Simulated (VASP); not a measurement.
Input of a VASP 6.6.1 run:

File run.py:

```python
from ase.calculators.vasp import Vasp
from ase.dft.bandgap import bandgap
from ase.io import read

atoms = read('LiPb.cif', primitive_cell=True, subtrans_included=False)
calc = Vasp(
    directory='calc',
    xc='pbe',
    pp='PBE',
    setups='recommended',
    pp_version='54',
    prec='Accurate',
    encut=520,
    ediff=1e-06,
    ismear=0,
    sigma=0.1,
    lreal=False,
    lasph=True,
    nelm=100,
    algo='Fast',
    isif=2,
    lwave=False,
    lcharg=False,
    kpts=[8, 8, 8],
    gamma=True,
)
atoms.calc = calc

print('energy (eV):', atoms.get_potential_energy())
print('free energy (eV):', atoms.get_potential_energy(force_consistent=True))
print('forces (eV/A):')
print(atoms.get_forces())
print('stress (eV/A^3, Voigt):', atoms.get_stress())
print('Fermi level (eV):', calc.get_fermi_level())
gap, top, bottom = bandgap(calc)
print('band gap (eV):', gap, 'from (spin, k, band)', top, 'to', bottom)
```

Contents of LiPb.cif:

```cif
data_LiPb
_cell_length_a 3.52200000
_cell_length_b 3.52200000
_cell_length_c 3.52200000
_cell_angle_alpha 90.00000000
_cell_angle_beta 90.00000000
_cell_angle_gamma 90.00000000
_space_group_name_H-M_alt 'Pm-3m'
_space_group_name_Hall '-P 4 2 3'
_space_group_IT_number 221
loop_
_space_group_symop_operation_xyz
'x,y,z'
'-x,-y,-z'
'-y,x,z'
'y,-x,-z'
'-x,-y,z'
'x,y,-z'
'y,-x,z'
'-y,x,-z'
'x,-y,-z'
'-x,y,z'
'-y,-x,-z'
'y,x,z'
'-x,y,-z'
'x,-y,z'
'y,x,-z'
'-y,-x,z'
'z,x,y'
'-z,-x,-y'
'z,-y,x'
'-z,y,-x'
'z,-x,-y'
'-z,x,y'
'z,y,-x'
'-z,-y,x'
'-z,x,-y'
'z,-x,y'
'-z,-y,-x'
'z,y,x'
'-z,-x,y'
'z,x,-y'
'-z,y,x'
'z,-y,-x'
'y,z,x'
'-y,-z,-x'
'x,z,-y'
'-x,-z,y'
'-y,z,-x'
'y,-z,x'
'-x,z,y'
'x,-z,-y'
'-y,-z,x'
'y,z,-x'
'-x,-z,-y'
'x,z,y'
'y,-z,-x'
'-y,z,x'
'x,-z,y'
'-x,z,-y'
loop_
_atom_site_label
_atom_site_type_symbol
_atom_site_symmetry_multiplicity
_atom_site_Wyckoff_symbol
_atom_site_fract_x
_atom_site_fract_y
_atom_site_fract_z
_atom_site_occupancy
Pb1 Pb 1 a 0.0000000000 0.0000000000 0.0000000000 1
Li1 Li 1 b 0.5000000000 0.5000000000 0.5000000000 1
```

Potentials or basis: VASP PAW PBE potentials, release 54 (Pb_d, Li_sv).

The run is started by

```bash
$ python run.py
```

Estimate the band gap on the k mesh.

none (metal or under the smearing width).

 Spin-orbit coupling is left out, which matters for the levels of Pb.

The PBE single point behind this (2 atoms in its input) took 13 s of wall time on one MPI rank of Intel Xeon 6975P-C (Granite Rapids). The host was shared with other jobs, which can slow a run.
